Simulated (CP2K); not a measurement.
**SiRu under changes of volume**

One of the cells (12.399 Å³/atom); the others are scaled copies at fixed shape and fractional positions:

```
CELL_PARAMETERS angstrom
2.91612 0.00000 0.00000
0.00000 2.91612 0.00000
0.00000 0.00000 2.91612
ATOMIC_POSITIONS crystal
Ru 0.00000 0.00000 0.00000
Si 0.50000 0.50000 0.50000
```

The cell comes from a database or a generator and needn't be the stable form of this composition.

```yaml
Program: CP2K 2026.2
Functional: PBEsol
Potentials_or_basis: POTENTIAL_UZH Ru GTH-PBE-q16, Si GTH-PBE-q4; TZVP-MOLOPT-PBE-GTH basis
Density_cutoff: 6123 eV
k_mesh: 9 × 9 × 9
Occupations: fermi-dirac, width 0.05 eV
Spin: no spin polarisation
```

```tsv
volume (Å³/atom)	energy over the lowest point (meV/atom)	pressure (GPa)
11.655	53.51	22.1
11.903	?	?
12.151	7.63	8.0
12.399	0.00	2.0
12.647	1.22	-3.4
12.895	10.35	-8.3
13.143	26.55	-12.6
```

Problem. What does the run at 11.903 Å³/atom give?

Solution. Energy over the lowest point 25.11 meV/atom; pressure 14.7 GPa.

Worked out: A Birch-Murnaghan fit of order 3 (a polynomial in V^(-2/3)) to the other rows has its minimum at 12.49 Å³/atom with B0 = V·E''(V) = 276 GPa and B' = 4.5. It gives 25.07 meV/atom at 11.903 Å³/atom, against the run's 25.11, and -dE/dV = 14.7 GPa, against 14.7.

Energies are extrapolated to zero smearing.

Caveats: the potentials were made for another functional, which shifts forces and pressure; the basis of atomic orbitals isn't converged, which shifts pressures, moduli and gaps.

Time and hardware: 7 timed runs behind this (PBEsol single point; inputs of 2 atoms) took 60 to 77 s of wall time each (median 64 s), on one thread of Arm Neoverse V1. Launch command: `OMP_NUM_THREADS=1 cp2k.psmp -i siru_eos.inp -o siru_eos.out`. The hosts were shared with other jobs.
